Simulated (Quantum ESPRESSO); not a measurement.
**BW under changes of volume**

One of the cells (10.376 Å³/atom); the others are scaled copies at fixed shape and fractional positions:

```
W B
1.0
     1.58091   -4.24112    0.00000
     1.58091    4.24112    0.00000
     0.00000    0.00000    3.09513
W B
2 2
Direct
  0.14461 0.85539 0.25000
  0.85539 0.14461 0.75000
  0.43898 0.56102 0.25000
  0.56102 0.43898 0.75000
```

The cell comes from a database or a generator and needn't be the stable form of this composition.

| Property | Result |
| --- | --- |
| Program | Quantum ESPRESSO 7.5 |
| Functional | LDA |
| Potentials or basis | GBRV 1.5 LDA |
| Cutoff | 762 eV |
| Density cutoff | 6095 eV |
| k mesh | 9 × 9 × 9 |
| Occupations | fermi-dirac, width 0.05 eV |
| Spin | no spin polarisation |

```tsv
volume (Å³/atom)	energy over the lowest point (meV/atom)	pressure (GPa)
9.754	?	?
9.961	2.58	5.9
10.169	0.00	-2.0
10.376	7.15	-9.1
10.584	23.03	-15.5
10.791	46.78	-21.2
10.999	77.59	-26.4
```

What does the run at 9.754 Å³/atom give?

Energy over the lowest point 15.96 meV/atom; pressure 14.7 GPa.

Worked out: A Birch-Murnaghan fit of order 3 (a polynomial in V^(-2/3)) to the other rows has its minimum at 10.12 Å³/atom with B0 = V·E''(V) = 376 GPa and B' = 4.3 at fixed shape and positions, which overstates the stiffness. It gives 15.98 meV/atom at 9.754 Å³/atom, against the run's 15.96, and -dE/dV = 14.9 GPa, against 14.7.

Energies are extrapolated to zero smearing.

Run times: 7 timed runs behind this (LDA single point; inputs of 4 atoms) took 32 to 40 s of wall time each (median 38 s), on 2 MPI ranks of Intel Xeon 6975P-C (Granite Rapids). Launch command: `OMP_NUM_THREADS=1 mpirun -n 2 pw.x -nk 2 -in pw.in > pw.out`. The hosts were shared with other jobs.
